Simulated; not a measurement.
# BaHg: compression at zero temperature

An exercise on one series of results from a longer session: the logs are not shown, and one member is left open.

Program: an electronic-structure code. Level of theory: DFT PBE, scalar-relativistic, plane waves, PAW. These are calculated values, not measurements.

## The system as given

The structure is cubic, space group Pm-3m (No. 221). Conventional cell: a = 4.179 Å, b = 4.179 Å, c = 4.179 Å, α = 90.00°, β = 90.00°, γ = 90.00°. Ba (site symmetry m-3m) has 8 Hg at 3.62 Å as nearest neighbours. Around Hg (site symmetry m-3m) lie 8 Ba at 3.62 Å.

As a file:

```cif
data_structure
_symmetry_space_group_name_H-M 'Pm-3m'
_symmetry_Int_Tables_number 221
_cell_length_a 4.1788
_cell_length_b 4.1788
_cell_length_c 4.1788
_cell_angle_alpha 90.000
_cell_angle_beta 90.000
_cell_angle_gamma 90.000
_cell_volume 72.97
loop_
_atom_site_label
_atom_site_type_symbol
_atom_site_symmetry_multiplicity
_atom_site_Wyckoff_symbol
_atom_site_fract_x
_atom_site_fract_y
_atom_site_fract_z
_atom_site_occupancy
Ba1 Ba 1 a 0.00000 0.00000 0.00000 1
Hg1 Hg 1 b 0.50000 0.50000 0.50000 1
```

Source of the structure: the Materials Project (structure only).

Set-up of the first run:

(A quick probe on a coarse mesh, which set the mesh and smearing, is not shown.)

Input file input.yaml:

```yaml
crystal:
  lattice:
    - [4.17876004, 0.0, 0.0]
    - [0.0, 4.17876004, 0.0]
    - [0.0, 0.0, 4.17876004]
  atoms:
    - { symbol: Ba, position: [0.0, 0.0, 0.0] }
    - { symbol: Hg, position: [0.5, 0.5, 0.5] }
basis:
  ecutwfc: 420
kpoints:
  mp_grid: { grid: [10, 10, 10] }
hamiltonian:
  xc: pbe
scf:
  occupations: { method: gaussian, width: 0.1 }
output:
  forces: true
  stress: true
  eigenvalues: true
relax:
  adjacent_minimum: "off"
  f_tol: 0.005
  max_steps: 80
  cell: { stress_tol: 0.05 }
```

Steps of the session up to this table: The relaxation; Target pressure -3 GPa; Target pressure 3 GPa; 8 GPa; Relaxing at 15 GPa; Relaxing at 30 GPa; 60 GPa.

One table of the session follows, with a row left open; its other results are not shown here.

It belongs to the step «Volume, cell and gap against pressure». Lengths are those of the vectors of the cell that was run:

```
P (GPa)  V (Å³/atom)  a (Å)  b (Å)  c (Å)  ΔH (eV/atom)
     -3        46.12  4.518  4.518  4.518        -0.761
      0        37.17  4.205  4.205  4.205         0.000
      3        33.45  4.060  4.060  4.060         0.659
      8            ?      ?      ?      ?             ?
     15        27.20  3.789  3.789  3.789         2.891
     30        23.68  3.618  3.618  3.618         5.257
     60        20.12  3.427  3.427  3.427         9.321
```

Q: Estimate the row for P (GPa) = 8 from the others.

Worked estimate for «V (Å³/atom)». A straight line through the neighbours (3, 33.45) and (15, 27.20) gives 33.45 + (27.20 − 33.45) × (8 − 3) / (15 − 3) = 30.85; a parabola fitted to 4 rows on both sides gives 30.66.

As computed: V (Å³/atom): 30.07; a (Å): 3.918; b (Å): 3.918; c (Å): 3.918; ΔH (eV/atom): 1.645. In «V (Å³/atom)» the line misses by +0.78 and the parabola by +0.59.

ΔH is E + PV over the energy at zero pressure; a, b and c are the vectors of the computed cell. 

Limits of these values: Other structures may take over in this range; these runs cannot find them.

Time and hardware: 8 timed runs behind this (inputs of 2 atoms) took 1.4 to 38 s of wall time each (median 23 s), on one thread (processor not recorded). For example: PBE single point, 1.4 s; PBE cell relaxation, 22 s. This isn't a like-for-like benchmark. The program was a development build.
